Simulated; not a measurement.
## Gradients around a point defect in LiF with Cu replacing Li

Defect: Cu replacing Li, neutral cell, 54 atoms; a supercell of LiF (rock salt type, Fm-3m) built from an entry of the Crystallography Open Database (COD), with the ions relaxed around the defect (PBE).

Space group Fm-3m (No. 225); a = 12.0840 Å.

| site | Wyckoff | site symmetry | x | y | z |
| --- | --- | --- | --- | --- | --- |
| Cu | 4a | m-3m | 0.0000 | 0.0000 | 0.0000 |
| Li2 | 48h | m.m2 | 0.1681 | 0.1681 | 0.0000 |
| Li5 | 32f | .3m | 0.3336 | 0.1664 | 0.1664 |
| Li15 | 24e | 4m.m | 0.5000 | 0.5000 | 0.3354 |
| F28 | 32f | .3m | 0.1665 | 0.1665 | 0.1665 |
| F30 | 24e | 4m.m | 0.5000 | 0.5000 | 0.1778 |
| F32 | 48i | m.m2 | 0.5000 | 0.3333 | 0.3333 |
| F41 | 4b | m-3m | 0.5000 | 0.5000 | 0.5000 |

One atom of each set is listed; the run and its k-mesh use a cell of 54 atoms with edges of 8.54, 8.54, 8.54 Å.

Level of theory: DFT, PBE, plane waves and PAW, scalar-relativistic, 420 eV cutoff, Γ-centred 3×3×3 k-points, Fermi–Dirac smearing 0.01 eV.

Conventions: |V_zz| ≥ |V_yy| ≥ |V_xx|, η = (V_xx − V_yy)/V_zz, C_Q = eQV_zz/h.

Moments used: Q(63Cu) = -220.0 mb; Q(7Li) = -40.10 mb. A dash for C_Q marks nuclei without such a moment.

(1) What gradients do the nuclei at and around the defect feel?

Answers

(1) The run is not spin-polarised.

```csv
site,atoms alike,distance (Å),V_zz (10²¹ V/m²),η,C_Q (MHz)
Cu,1,0.00,0.00,–,0
F30,6,2.15,2.24,0.00,–
Li2,12,2.87,0.031,0.66,-0.030
F28,8,3.49,0.11,0.00,–
Li15,6,4.05,-0.026,0.00,0.026
F32,12,4.50,-0.58,0.34,–
Li5,8,4.93,<0.005,–,≈0
F41,1,6.04,0.00,–,–
```

In the pure host every site is cubic and has no gradient, so all of these come from the defect and its images; values under about 0.05 can also be noise of the relaxation.

The impurity has 6 F at 2.15 Å.

The defect repeats with the cell of 54 atoms, so it feels its images. F32, Li5 and F41 lie about as near to a second image as to the first, so V_zz and η there (zeros too) aren't those beside a lone defect. The relaxation keeps the site symmetry m-3m of the start, so the impurity can't leave its site; a start off the site could end lower.

The run behind this (54 atoms in its input) needed 3.7 min (wall time) on one thread of Arm Neoverse V2. Command: `dft run input.yaml --threads 1 --pin off --max-ram 3072MiB --backend cpu --events-out ev --progress --plain --runs-dir out`. The machine was shared with other jobs. The program was a development build.
